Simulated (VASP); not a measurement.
Write the native input for VASP 6.6.1 that does the following.

```yaml
Task: single point
Functional: PBE
Potentials_or_basis: VASP PAW PBE potentials, release 64 (Rh_pv, Ti_sv)
Cutoff: 520 eV
k_mesh: 9 × 9 × 8
Occupations: gaussian, width 0.05 eV
Spin: no spin polarisation
Further_INCAR_settings: ALGO = Fast; EDIFF = 1e-07; NBANDS = 20
```

The structure of TiRh lies in POSCAR:

```
TiRh
1.0
    2.9880000000      0.0000000000      0.0000000000
    0.0000000000      2.9880000000      0.0000000000
    0.0000000000      0.0000000000      3.3500000000
Rh Ti
1 1
Cartesian
    0.0000000000      0.0000000000      0.0000000000
    1.4940000000      1.4940000000      1.6750000000
```

One way to write it, as run:

INCAR

```
PREC = Accurate
ENCUT = 520
EDIFF = 1E-7
ISMEAR = 0
SIGMA = 0.05
LREAL = False
LASPH = True
NELM = 80
ALGO = Fast
ISIF = 2
LWAVE = False
LCHARG = False
GGA = PE
NBANDS = 20
```

KPOINTS

```
Automatic mesh
0
Gamma
  9 9 8
```

Potentials or basis: VASP PAW PBE potentials, release 64 (Rh_pv, Ti_sv).

The run is started by

```sh
$ cat potpaw_PBE.64/Rh_pv/POTCAR potpaw_PBE.64/Ti_sv/POTCAR > POTCAR
$ mpirun -np 1 vasp_std > vasp.out
```

It gave:

```yaml
Pressure: 0.5 GPa
Band_gap_on_the_k_mesh: none (metal or under the smearing width)
```

Wall time 45 s on 1 thread of Intel(R) Xeon(R) 6975P-C (Granite Rapids), with other jobs on the host, peak memory 0.17 GiB.
